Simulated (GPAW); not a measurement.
Ge:

```xyz
2
Lattice="1.4881 -2.5947 0.0000 1.4881 2.5947 0.0000 0.0000 0.0000 4.7276" Properties=species:S:1:pos:R:3 pbc="T T T"
Ge    1.4881    0.8643    1.1819
Ge    1.4881   -0.8643    3.5457
```

This isn't the form of Ge at room conditions, which is diamond.

| Property | Result |
| --- | --- |
| Program | GPAW 26.7.0 |
| Task | relaxation of cell and atoms |
| Functional | PBEsol |
| Dispersion | D3 |
| Potentials or basis | PAW data sets generated in the run's folder for this functional |
| Cutoff | 600 eV |
| Basis | pw |
| k mesh | 10 × 10 × 6 |
| Occupations | fermi-dirac, width 0.05 eV |
| Spin | no spin polarisation |

At the start: pressure -1.4 GPa; volume 18.25 Å³/atom.

**Question.** Where does the relaxation end?

**Answer.** Over 10 steps the energy falls by 5.1 meV/atom and the volume is 17.92 Å³/atom (-1.8 %); space group Cmcm (No. 63, to 0.05 Å).

The path:
| step | energy change (eV) | largest force (eV/Å) | pressure (GPa) | volume (Å³) |
| --- | --- | --- | --- | --- |
| 1 | 0.0000 | 0.0001 | -1.36 | 36.51 |
| 2 | -0.0015 | 0.0001 | -1.12 | 36.39 |
| 3 | -0.0072 | 0.0038 | 0.52 | 35.59 |
| 4 | -0.0078 | 0.0048 | 0.57 | 35.56 |
| 5 | -0.0093 | 0.0076 | 0.35 | 35.61 |
| 6 | -0.0096 | 0.0075 | 0.10 | 35.72 |
| 7 | -0.0097 | 0.0075 | -0.05 | 35.79 |
| 8 | -0.0098 | 0.0077 | -0.10 | 35.81 |
| 9 | -0.0101 | 0.0085 | -0.21 | 35.85 |
| 10 | -0.0102 | 0.0090 | -0.17 | 35.83 |

Final structure:
```
Ge
1.0
     1.45454   -2.57364    0.00000
     1.45454    2.57364    0.00000
     0.00000    0.00000    4.78588
Ge
2
Direct
  0.33401 0.66599 0.25000
  0.66599 0.33401 0.75000
```

Caveat: the real-space grid changes only in steps as the cell moves; pairwise dispersion overbinds metals, which lowers pressure and volume.

Run time: the PBEsol+D3 cell relaxation behind this (2 atoms in its input) took 5.3 min on one thread of Arm Neoverse V1. The host was shared, so the time is rough.
